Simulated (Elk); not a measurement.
**Where the states of PrBi lie**

```xyz
2
Lattice="0.0000 3.2240 3.2240 3.2240 0.0000 3.2240 3.2240 3.2240 0.0000" Properties=species:S:1:pos:R:3 pbc="T T T"
Pr    0.0000    0.0000    0.0000
Bi    3.2240    3.2240    3.2240
```

The geometry is COD entry 9008699, unchecked; take it as a test cell. It differs from other determinations.

Where the f shell is localised, expect the real compound to differ from this run without U.

Runs of this kind can end on a higher state of the open shell or of the magnetic order, so this needn't be the ground state of the method.

No spin–orbit coupling, which matters for the heavy atoms here.

All numbers below come from DFT, PBE, all-electron APW+lo, Dirac cores, scalar-relativistic bands in Elk 11.2.3 with local patches.

Settings: a Γ-centred 8×8×8 k mesh, Fermi–Dirac smearing of 0.0544 eV, R·Kmax = 8 on the mean sphere radius, lmax = 10, spin-polarised from start moments Pr1 up, ending with a cell moment of 2.03 μB; no run of a second program bears this one out, and levels, gaps and moments can depend on Elk's basis and start.

States per eV and cell, averaged over 0.4 eV, from -10.9 to 6.6 eV, with energies (bin centres) from the Fermi level; empty bins are left out. The partial columns, the largest 3 alone, are parts inside the muffin-tin spheres by angular momentum, or the part between the spheres (interstitial), summed over atoms of an element and both spins.

```csv
E (eV),spin-up,spin-down,Pr f,interstitial,Pr d
-10.8,0.01,0.01,0.00,0.01,0.00
-10.4,0.15,0.18,0.00,0.08,0.00
-10.1,1.16,1.24,0.00,0.47,0.03
-9.7,1.22,1.12,0.01,0.44,0.03
-9.3,0.05,0.04,0.00,0.01,0.00
-3.5,0.04,0.03,0.00,0.04,0.00
-3.1,0.33,0.25,0.00,0.33,0.04
-2.7,0.80,0.72,0.01,0.83,0.10
-2.3,0.86,0.89,0.02,0.92,0.11
-2.0,0.60,0.52,0.02,0.57,0.08
-1.6,1.78,1.45,0.09,1.44,0.44
-1.2,2.26,2.18,0.28,1.87,0.61
-0.8,0.99,1.16,0.32,0.82,0.23
-0.4,2.31,0.48,2.16,0.32,0.07
0.0,5.59,0.11,5.13,0.35,0.11
0.4,5.33,0.11,4.79,0.40,0.15
0.7,4.58,0.51,4.39,0.42,0.18
1.1,0.74,4.91,4.71,0.57,0.24
1.5,0.60,8.11,7.54,0.67,0.33
1.9,0.77,3.57,3.19,0.56,0.43
2.3,1.04,2.39,1.81,0.72,0.70
2.7,1.22,1.22,0.35,0.85,1.02
3.1,1.81,1.30,0.18,1.11,1.52
3.4,1.63,1.85,0.13,1.21,1.75
3.8,1.33,1.60,0.08,0.99,1.47
4.2,1.33,1.38,0.08,0.91,1.27
4.6,1.27,1.55,0.08,1.02,1.18
5.0,0.76,1.23,0.06,0.78,0.73
5.4,0.66,0.74,0.03,0.63,0.38
5.8,0.50,0.63,0.03,0.54,0.25
6.1,0.37,0.42,0.01,0.37,0.16
6.5,0.62,0.44,0.02,0.51,0.20
```

(1) Which of the resolved shells contributes most within 0.3 eV of the Fermi level?

(2) Where is the centre of the filled Pr f states between -15 eV and the top of the filled states?

## Answers

(1) Pr f, with 90 % of all states there; Pr d follows with 2 %.

(2) -0.38 eV from the Fermi level.

Run time: the Elk run behind this (2 atoms in its input) needed 3.7 min (wall time) on one thread (processor not recorded).
